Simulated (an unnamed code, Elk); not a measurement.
# GaSb: computed DOS

```xyz
2
Lattice="0.0000 3.0590 3.0590 3.0590 0.0000 3.0590 3.0590 3.0590 0.0000" Properties=species:S:1:pos:R:3 pbc="T T T"
Ga    0.0000    0.0000    0.0000
Sb    4.5885    4.5885    4.5885
```

The cell is COD entry 9008847, as deposited and not checked against the literature; nothing was relaxed. It differs from other determinations.

Spin–orbit coupling is left out, though it moves levels of the heavy atoms by tenths of an eV or more.

The calculation used DFT, PBE, all-electron APW+lo, Dirac cores, scalar-relativistic bands in Elk 11.2.3 with local patches.

Sampling and basis: a Γ-centred 8×8×8 k mesh, Fermi–Dirac smearing of 0.0272 eV, R·Kmax = 8 on the mean sphere radius, lmax = 10, no spin polarisation; the unnamed code's LAPW agrees with Elk's plain run of this crystal within 0.15 eV in the gap (where the two part, Elk's levels and gaps are left out).

States per eV and cell, averaged over 0.6 eV, from -11.5 to 6.9 eV, with energies (bin centres) from the valence-band top; empty bins are left out. The partial columns, the largest 3 alone, are parts inside the muffin-tin spheres by angular momentum, or the part between the spheres (interstitial), summed over atoms of an element.

```tsv
E (eV)	total	interstitial	Sb p	Ga p
-11.3	0.17	0.08	0.00	0.00
-10.7	0.49	0.21	0.00	0.00
-10.1	0.96	0.39	0.01	0.02
-9.5	1.38	0.53	0.01	0.04
-9.0	0.45	0.16	0.00	0.02
-6.6	0.74	0.34	0.09	0.01
-6.1	1.27	0.59	0.16	0.03
-5.5	0.56	0.25	0.07	0.02
-4.9	0.33	0.15	0.05	0.01
-4.3	0.22	0.09	0.03	0.01
-3.7	0.40	0.22	0.08	0.04
-3.2	1.33	0.78	0.32	0.15
-2.6	1.59	0.90	0.41	0.20
-2.0	1.72	0.94	0.49	0.23
-1.4	1.42	0.74	0.44	0.19
-0.9	0.66	0.33	0.22	0.09
-0.3	0.15	0.07	0.05	0.02
0.3	0.01	0.00	0.00	0.00
0.9	0.19	0.10	0.02	0.01
1.5	1.30	0.71	0.19	0.07
2.0	1.74	0.99	0.25	0.10
2.6	0.86	0.52	0.09	0.09
3.2	1.17	0.73	0.10	0.19
3.8	1.72	1.08	0.18	0.25
4.3	1.40	0.88	0.17	0.20
4.9	1.55	0.97	0.19	0.22
5.5	1.07	0.65	0.14	0.16
6.1	1.30	0.78	0.17	0.22
6.7	1.30	0.80	0.16	0.19
```

(1) Which of the resolved shells contributes most in the top eV of the valence band?

## Answers

(1) Sb p, with 35 % of all states there; Ga p follows with 12 %.

Wall times with 2 atoms in the input: unnamed code, 41 s on one thread of Arm Neoverse V2. The times give a sense of scale. The hosts were shared, so the times are rough. The unnamed code was a development build.
